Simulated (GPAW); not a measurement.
HfC:

```
CELL_PARAMETERS angstrom
0.00000 2.32500 2.32500
2.32500 0.00000 2.32500
2.32500 2.32500 0.00000
ATOMIC_POSITIONS crystal
Hf 0.50000 0.50000 0.50000
C 0.00000 0.00000 0.00000
```

* Program: GPAW 26.7.0
* Task: relaxation of cell and atoms
* Functional: PBEsol
* Dispersion: D4
* Potentials or basis: PAW data sets generated in the run's folder for this functional
* Cutoff: 800 eV
* Basis: pw
* k mesh: 10 × 10 × 10
* Occupations: fermi-dirac, width 0.05 eV
* Spin: no spin polarisation

At the start: pressure -7.3 GPa; volume 12.57 Å³/atom.

Q: Where does the relaxation end?

A: Over 3 steps the energy falls by 8.1 meV/atom and the volume is 12.19 Å³/atom (-3.0 %); space group Fm-3m (No. 225, to 0.05 Å).

The path:
```tsv
step	energy change (eV)	largest force (eV/Å)	pressure (GPa)	volume (Å³)
1	0.0000	0.0000	-7.25	25.14
2	-0.0107	0.0000	-4.40	24.83
3	-0.0163	0.0000	0.14	24.38
```

Final structure:
```cif
data_structure
_symmetry_space_group_name_H-M 'P 1'
_symmetry_Int_Tables_number 1
_cell_length_a 3.2549
_cell_length_b 3.2549
_cell_length_c 3.2549
_cell_angle_alpha 60.000
_cell_angle_beta 60.000
_cell_angle_gamma 60.000
_cell_volume 24.38
loop_
_atom_site_label
_atom_site_type_symbol
_atom_site_fract_x
_atom_site_fract_y
_atom_site_fract_z
_atom_site_occupancy
Hf1 Hf 0.50000 0.50000 0.50000 1
C1 C 0.00000 0.00000 0.00000 1
```

Caveat: the real-space grid changes only in steps as the cell moves; pairwise dispersion overbinds metals, which lowers pressure and volume.

The PBEsol+D4 cell relaxation behind this (2 atoms in its input) took 72 s of wall time on one thread of Intel Xeon 6975P-C (Granite Rapids). The host was shared with other jobs.
